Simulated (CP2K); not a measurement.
Set up this calculation in CP2K 2026.2, as the native input.

```
Task                                : single point
Functional                          : LDA
Potentials or basis                 : GTH_POTENTIALS Co GTH-PADE-q17, O GTH-PADE-q6; DZVP-MOLOPT-PBE-GTH basis
Density cutoff                      : 11565 eV
k mesh                              : 7 × 7 × 4
Occupations                         : fermi-dirac, width 0.05 eV
Spin                                : no spin polarisation
SCF solver                          : diagonalisation with k points
Quickstep method                    : GPW
EPS_DEFAULT                         : 1.0E-10
EPS_SCF                             : 1.0E-6
MAX_SCF                             : 100
SCF_GUESS                           : ATOMIC
k points reduced by the point group : yes
Mesh centred on Gamma               : yes
CHOLESKY                            : OFF
EPS_EIGVAL                          : 1.0E-7
MIXING METHOD                       : BROYDEN_MIXING
MIXING ALPHA                        : 0.4
NBUFFER                             : 8
NGRIDS                              : 5
Basis sets                          : Co DZVP-MOLOPT-PBE-GTH-q17, O DZVP-MOLOPT-PBE-GTH-q6
Potentials                          : Co GTH-PADE-q17 of GTH_POTENTIALS, O GTH-PADE-q6 of GTH_POTENTIALS
ADDED_MOS                           : [20]
REL_CUTOFF (Ry)                     : 60 Ry
MIXING BETA (1/bohr)                : 1.5 1/bohr
CUTOFF of the grids                 : 850 Ry
```

The system is CoO.

```
Co O
1.0
     3.19765    0.00000    0.00000
    -1.59882    2.76924    0.00000
     0.00000    0.00000    5.22871
Co O
2 2
Direct
  0.33333 0.66667 0.50336
  0.00000 0.00000 0.00347
  0.33333 0.66667 0.87156
  0.00000 0.00000 0.37161
```

Measurements of this composition are mostly on another form, of space group No. 225.

These files were run (other wordings do the same):

coo_scf.inp

```
&GLOBAL
  PROJECT coo_scf
  RUN_TYPE ENERGY_FORCE
  PRINT_LEVEL LOW
&END GLOBAL
&FORCE_EVAL
  METHOD QS
  STRESS_TENSOR ANALYTICAL
  &DFT
    BASIS_SET_FILE_NAME BASIS_MOLOPT_UZH
    POTENTIAL_FILE_NAME GTH_POTENTIALS
    &MGRID
      CUTOFF 850
      REL_CUTOFF 60
      NGRIDS 5
    &END MGRID
    &QS
      METHOD GPW
      EPS_DEFAULT 1.0E-10
    &END QS
    &KPOINTS
      SCHEME MONKHORST-PACK 7 7 4
      GAMMA_CENTERED T
      SYMMETRY T
      SYMMETRY_BACKEND SPGLIB
    &END KPOINTS
    &SCF
      SCF_GUESS ATOMIC
      EPS_SCF 1.0E-6
      MAX_SCF 100
      ADDED_MOS 20
      CHOLESKY OFF
      EPS_EIGVAL 1.0E-7
      &DIAGONALIZATION ON
        ALGORITHM STANDARD
      &END DIAGONALIZATION
      &MIXING ON
        METHOD BROYDEN_MIXING
        ALPHA 0.4
        BETA 1.5
        NBUFFER 8
      &END MIXING
      &SMEAR ON
        METHOD FERMI_DIRAC
        ELECTRONIC_TEMPERATURE [K] 580.226
      &END SMEAR
    &END SCF
    &XC
      &XC_FUNCTIONAL
        &LDA_X
        &END LDA_X
        &LDA_C_PW
        &END LDA_C_PW
      &END XC_FUNCTIONAL
    &END XC
    &PRINT
      &KPOINTS ON
      &END KPOINTS
      &MULLIKEN ON
      &END MULLIKEN
      &MO ON
        ENERGIES T
        OCCUPATION_NUMBERS T
        &EACH
          QS_SCF 0
        &END EACH
        ADD_LAST NUMERIC
      &END MO
      &LOWDIN ON
      &END LOWDIN
      &HIRSHFELD ON
        SHAPE_FUNCTION DENSITY
      &END HIRSHFELD
    &END PRINT
  &END DFT
  &SUBSYS
    &CELL
      A 3.1976457435 0.0000000000 0.0000000000
      B -1.5988228718 2.7692424462 0.0000000000
      C 0.0000000000 0.0000000000 5.2287097100
      PERIODIC XYZ
    &END CELL
    &COORD
      SCALED
      Co  0.3333333333 0.6666666667 0.5033624100
      Co  0.0000000000 0.0000000000 0.0034741400
      O   0.3333333333 0.6666666667 0.8715556000
      O   0.0000000000 0.0000000000 0.3716088500
    &END COORD
    &KIND Co
      BASIS_SET DZVP-MOLOPT-PBE-GTH-q17
      POTENTIAL GTH-PADE-q17
    &END KIND
    &KIND O
      BASIS_SET DZVP-MOLOPT-PBE-GTH-q6
      POTENTIAL GTH-PADE-q6
    &END KIND
    &PRINT
      &ATOMIC_COORDINATES ON
      &END ATOMIC_COORDINATES
      &CELL ON
      &END CELL
      &SYMMETRY ON
      &END SYMMETRY
    &END PRINT
  &END SUBSYS
  &PRINT
    &FORCES ON
    &END FORCES
    &STRESS_TENSOR ON
    &END STRESS_TENSOR
  &END PRINT
&END FORCE_EVAL
```

Potentials or basis: GTH_POTENTIALS Co GTH-PADE-q17, O GTH-PADE-q6; DZVP-MOLOPT-PBE-GTH basis.

Launch:

```sh
$ OMP_NUM_THREADS=1 cp2k.psmp -i coo_scf.inp -o coo_scf.out
```

Results of the run:

```yaml
Pressure: -27.4 GPa
Largest_force: 0.073 eV/Å
Band_gap_on_the_k_mesh: none (metal or under the smearing width)
Mulliken_charges: Co +0.61; O -0.61 e
Hirshfeld_charges: Co +0.14; O -0.14 e
```

Caveat: Mulliken charges move with the basis; the basis of atomic orbitals isn't converged, which shifts pressures, moduli and gaps; the run has no spin polarisation; semilocal functionals often make such compounds metallic where correlation or magnetic order opens a gap, which also shifts bond lengths.

Wall time 39 s on 1 thread of AMD EPYC 9R45 96-Core Processor (Zen 5) (shared host), peak memory 0.47 GiB.
